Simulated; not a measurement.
**ZrIr: projected DOS by orbital**

```
CELL_PARAMETERS angstrom
3.31733 0.00000 0.00000
0.00000 3.31733 0.00000
0.00000 0.00000 3.31733
ATOMIC_POSITIONS crystal
Zr 0.50000 0.50000 0.50000
Ir 0.00000 0.00000 0.00000
```

Atoms are numbered in the order listed.

The cell is the one relaxed in the Materials Project (mp-11484), not relaxed further here; entries there can be hypothetical.

Spin polarisation is left out, and whether a magnetic state lies lower isn't shown here.

Spin–orbit coupling is left out, though it moves levels of the heavy atoms by tenths of an eV or more.

Method: DFT, PBEsol, all-electron LAPW, scalar-relativistic.

Sampling and basis: a Γ-centred 12×12×12 k mesh, Fermi–Dirac smearing of 0.05 eV, basis error target 1 meV/atom, no spin polarisation.

States per eV for one atom of each kind, in 0.4 eV bins named by their centres, from the Fermi level, projected on a minimal set of Löwdin-orthogonalised atomic shells; orbitals are real harmonics on the Cartesian axes, equal curves share a column, and empty bins are left out, as is all above 6.5 eV, near the top of the computed bands.

Zr1 4d:

```
# E all dz2=dx2-y2 dxz=dyz=dxy
-6.7 0.01 0.00 0.00
-6.3 0.02 0.00 0.01
-5.9 0.12 0.00 0.04
-5.5 0.40 0.00 0.13
-5.1 0.47 0.07 0.11
-4.7 0.63 0.19 0.08
-4.3 0.76 0.26 0.08
-3.9 0.49 0.13 0.07
-3.5 1.08 0.10 0.29
-3.1 0.53 0.06 0.14
-2.7 0.68 0.07 0.18
-2.3 0.53 0.07 0.13
-1.9 0.45 0.06 0.11
-1.5 0.23 0.03 0.05
-1.1 0.13 0.03 0.02
-0.7 0.19 0.07 0.02
-0.3 0.52 0.13 0.09
0.1 1.01 0.22 0.19
0.5 1.31 0.30 0.23
0.9 2.03 0.49 0.35
1.3 2.10 0.57 0.32
1.7 1.46 0.34 0.26
2.1 0.98 0.18 0.21
2.5 0.67 0.12 0.14
2.9 0.73 0.13 0.16
3.3 1.44 0.21 0.34
3.7 1.80 0.29 0.41
4.1 1.29 0.28 0.24
4.5 0.32 0.07 0.06
4.9 0.53 0.20 0.04
5.3 0.36 0.10 0.05
5.7 0.23 0.05 0.04
6.1 0.15 0.03 0.03
```

Ir2 5d:

```
# E all dz2=dx2-y2 dxz=dyz=dxy
-6.7 0.01 0.00 0.00
-6.3 0.02 0.00 0.00
-5.9 0.10 0.04 0.01
-5.5 0.34 0.15 0.02
-5.1 0.61 0.20 0.07
-4.7 1.20 0.31 0.19
-4.3 2.06 0.49 0.36
-3.9 1.39 0.39 0.20
-3.5 3.70 0.43 0.95
-3.1 2.15 0.16 0.61
-2.7 3.41 0.30 0.94
-2.3 1.82 0.24 0.45
-1.9 1.14 0.17 0.27
-1.5 0.30 0.12 0.02
-1.1 0.19 0.08 0.01
-0.7 0.25 0.11 0.01
-0.3 1.01 0.47 0.02
0.1 0.91 0.40 0.03
0.5 0.70 0.29 0.04
0.9 0.76 0.29 0.06
1.3 0.65 0.23 0.06
1.7 0.30 0.05 0.06
2.1 0.18 0.01 0.05
2.5 0.13 0.00 0.04
2.9 0.14 0.00 0.04
3.3 0.25 0.00 0.08
3.7 0.35 0.00 0.12
4.1 0.24 0.00 0.08
4.5 0.07 0.00 0.02
4.9 0.05 0.00 0.02
5.3 0.05 0.00 0.02
5.7 0.04 0.00 0.01
6.1 0.03 0.00 0.01
```

Zr1 5s:

```
# E all
-7.9 0.03
-7.5 0.06
-7.1 0.08
-6.7 0.11
-6.3 0.13
-5.9 0.16
-5.5 0.17
-5.1 0.11
-4.7 0.14
-4.3 0.25
-3.9 0.12
-3.5 0.01
-3.1 0.02
-2.7 0.07
-2.3 0.11
-1.9 0.13
-1.5 0.08
-1.1 0.04
-0.7 0.02
-0.3 0.05
0.1 0.15
0.5 0.10
0.9 0.05
1.3 0.03
1.7 0.03
2.1 0.03
2.5 0.03
2.9 0.03
3.3 0.04
3.7 0.05
4.1 0.04
4.5 0.05
4.9 0.32
5.3 0.23
5.7 0.14
6.1 0.10
```

Ir2 6s:

```
# E all
-7.9 0.02
-7.5 0.05
-7.1 0.07
-6.7 0.10
-6.3 0.14
-5.9 0.24
-5.5 0.47
-5.1 0.38
-4.7 0.12
-4.3 0.05
-3.9 0.05
-3.5 0.04
-3.1 0.07
-2.7 0.15
-2.3 0.09
-1.9 0.05
-1.5 0.04
-1.1 0.03
-0.7 0.02
-0.3 0.10
0.1 0.07
0.5 0.04
0.9 0.07
1.3 0.11
1.7 0.05
2.1 0.02
2.5 0.02
2.9 0.02
3.3 0.06
3.7 0.04
4.1 0.04
4.5 0.05
4.9 0.11
5.3 0.13
5.7 0.11
6.1 0.07
```

Cost: the run behind this (2 atoms in its input) took 24 s of wall time on one thread (processor not recorded). The program was a development build.
